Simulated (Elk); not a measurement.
Files that Elk wrote for HoIr, in atomic units. All numbers below come from Elk 11.2.3 with local patches, DFT, PBE, all-electron APW+lo, Dirac cores, scalar-relativistic bands.

```
CELL_PARAMETERS angstrom
3.38300 0.00000 0.00000
0.00000 3.38300 0.00000
0.00000 0.00000 3.38300
ATOMIC_POSITIONS crystal
Ho 0.00000 0.00000 0.00000
Ir 0.50000 0.50000 0.50000
```

The geometry is COD entry 2310186, unchecked; take it as a test cell.

The runs use a Γ-centred 9×9×9 k mesh, Fermi–Dirac smearing of 0.0544 eV, R·Kmax = 8 on the mean sphere radius, lmax = 10, spin-polarised from start moments Ho1 up, ending with a cell moment of 3.93 μB; no run of a second program bears this one out, and levels, gaps and moments can depend on Elk's basis and start.

Where the f shell is localised, expect the real compound to differ from this run without U.

LINENGY.OUT

```
Species : 1 (Ho), atom : 1
 APW functions :
  l = 0, energy derivative = 0 :   0.1500000000    
  l = 1, energy derivative = 0 :   0.1500000000    
  l = 2, energy derivative = 0 :   0.1500000000    
  l = 3, energy derivative = 0 :   0.1500000000    
  l = 4, energy derivative = 0 :   0.1500000000    
  l = 5, energy derivative = 0 :   0.1500000000    
  l = 6, energy derivative = 0 :   0.1500000000    
  l = 7, energy derivative = 0 :   0.1500000000    
  l = 8, energy derivative = 0 :   0.1500000000    
  l = 9, energy derivative = 0 :   0.1500000000    
  l = 10, energy derivative = 0 :   0.1500000000    
 local-orbital functions :
  l.o. = 1, l = 0, energy derivative = 0 :   0.1500000000    
  l.o. = 1, l = 0, energy derivative = 1 :   0.1500000000    
  l.o. = 2, l = 1, energy derivative = 0 :   0.1500000000    
  l.o. = 2, l = 1, energy derivative = 1 :   0.1500000000    
  l.o. = 3, l = 2, energy derivative = 0 :   0.1500000000    
  l.o. = 3, l = 2, energy derivative = 1 :   0.1500000000    
  l.o. = 4, l = 3, energy derivative = 0 :   0.1500000000    
  l.o. = 4, l = 3, energy derivative = 1 :   0.1500000000    
  l.o. = 5, l = 3, energy derivative = 0 :   0.1500000000    
  l.o. = 5, l = 3, energy derivative = 0 :   0.3309029165    
  l.o. = 6, l = 0, energy derivative = 0 :   0.1500000000    
  l.o. = 6, l = 0, energy derivative = 0 :   -1.342434480    
  l.o. = 7, l = 1, energy derivative = 0 :   0.1500000000    
  l.o. = 7, l = 1, energy derivative = 0 :  -0.4061357948    
  l.o. = 8, l = 3, energy derivative = 0 :   0.1500000000    
  l.o. = 8, l = 3, energy derivative = 1 :   0.1500000000    
  l.o. = 8, l = 3, energy derivative = 2 :   0.1500000000    
Species : 2 (Ir), atom : 1
 APW functions :
  l = 0, energy derivative = 0 :   0.1500000000    
  l = 1, energy derivative = 0 :   0.1500000000    
  l = 2, energy derivative = 0 :   0.1500000000    
  l = 3, energy derivative = 0 :   0.1500000000    
  l = 4, energy derivative = 0 :   0.1500000000    
  l = 5, energy derivative = 0 :   0.1500000000    
  l = 6, energy derivative = 0 :   0.1500000000    
  l = 7, energy derivative = 0 :   0.1500000000    
  l = 8, energy derivative = 0 :   0.1500000000    
  l = 9, energy derivative = 0 :   0.1500000000    
  l = 10, energy derivative = 0 :   0.1500000000    
 local-orbital functions :
  l.o. = 1, l = 0, energy derivative = 0 :   0.1500000000    
  l.o. = 1, l = 0, energy derivative = 1 :   0.1500000000    
  l.o. = 2, l = 1, energy derivative = 0 :   0.1500000000    
  l.o. = 2, l = 1, energy derivative = 1 :   0.1500000000    
  l.o. = 3, l = 2, energy derivative = 0 :   0.1500000000    
  l.o. = 3, l = 2, energy derivative = 1 :   0.1500000000    
  l.o. = 4, l = 3, energy derivative = 0 :   0.1500000000    
  l.o. = 4, l = 3, energy derivative = 1 :   0.1500000000    
  l.o. = 5, l = 3, energy derivative = 0 :   0.1500000000    
  l.o. = 5, l = 3, energy derivative = 0 :   -1.667561488    
  l.o. = 6, l = 1, energy derivative = 0 :   0.1500000000    
  l.o. = 6, l = 1, energy derivative = 0 :   -1.390514667    
  l.o. = 7, l = 2, energy derivative = 0 :   0.1500000000    
  l.o. = 7, l = 2, energy derivative = 0 :   0.3989911413    
  l.o. = 8, l = 3, energy derivative = 0 :   0.1500000000    
  l.o. = 8, l = 3, energy derivative = 1 :   0.1500000000    
  l.o. = 8, l = 3, energy derivative = 2 :   0.1500000000
```

LSJ.OUT

```
Expectation values are computed only over the muffin-tin
Species : 1 (Ho)
 atom : 1
  L :   0.7062224698E-16  0.1322727846E-16 -0.1109985855E-14
  S :    0.000000000       0.000000000       1.866282780    
  J :   0.7062224698E-16  0.1322727846E-16   1.866282780    
Species : 2 (Ir)
 atom : 1
  L :   0.9723960429E-16 -0.1108439680E-17 -0.4387630667E-18
  S :    0.000000000       0.000000000      0.7544808375E-01
  J :   0.9723960429E-16 -0.1108439680E-17  0.7544808375E-01
```

EVALCORE.OUT

```
Species :    1 (Ho), atom :    1
 n =  1, l =  0, k =  1 :   -2036.858711    
 n =  2, l =  0, k =  1 :   -340.1630755    
 n =  2, l =  1, k =  1 :   -323.7072945    
 n =  2, l =  1, k =  2 :   -292.2144803    
 n =  3, l =  0, k =  1 :   -75.67140927    
 n =  3, l =  1, k =  1 :   -68.47883295    
 n =  3, l =  1, k =  2 :   -61.90117792    
 n =  3, l =  2, k =  2 :   -49.58251143    
 n =  3, l =  2, k =  3 :   -48.14574199    
 n =  4, l =  0, k =  1 :   -14.61913659    
 n =  4, l =  1, k =  1 :   -11.76279369    
 n =  4, l =  1, k =  2 :   -10.28378232    
 n =  4, l =  2, k =  2 :   -5.583108978    
 n =  4, l =  2, k =  3 :   -5.314044281    
Species :    2 (Ir), atom :    1
 n =  1, l =  0, k =  1 :   -2793.163213    
 n =  2, l =  0, k =  1 :   -487.7546291    
 n =  2, l =  1, k =  1 :   -467.1457576    
 n =  2, l =  1, k =  2 :   -407.3228741    
 n =  3, l =  0, k =  1 :   -113.6111283    
 n =  3, l =  1, k =  1 :   -104.3925267    
 n =  3, l =  1, k =  2 :   -91.29254281    
 n =  3, l =  2, k =  2 :   -75.92869020    
 n =  3, l =  2, k =  3 :   -73.09823913    
 n =  4, l =  0, k =  1 :   -23.75692033    
 n =  4, l =  1, k =  1 :   -19.86882745    
 n =  4, l =  1, k =  2 :   -16.77041598    
 n =  4, l =  2, k =  2 :   -10.40455721    
 n =  4, l =  2, k =  3 :   -9.829417714    
 n =  5, l =  0, k =  1 :   -2.976979078
```

(1) The reference level, the Fermi level, lies at 0.38131 Ha. How far below it, in eV, is the 4d3/2 level of the first atom?

Results:

(1) 162.30 eV.

Timing: a run of the Elk calculation behind this (2 atoms in its input) took 5.6 min (wall time) on one thread of Intel Xeon 6975P-C (Granite Rapids). Command: `OMP_NUM_THREADS=1 elk`. The host was shared with other jobs.
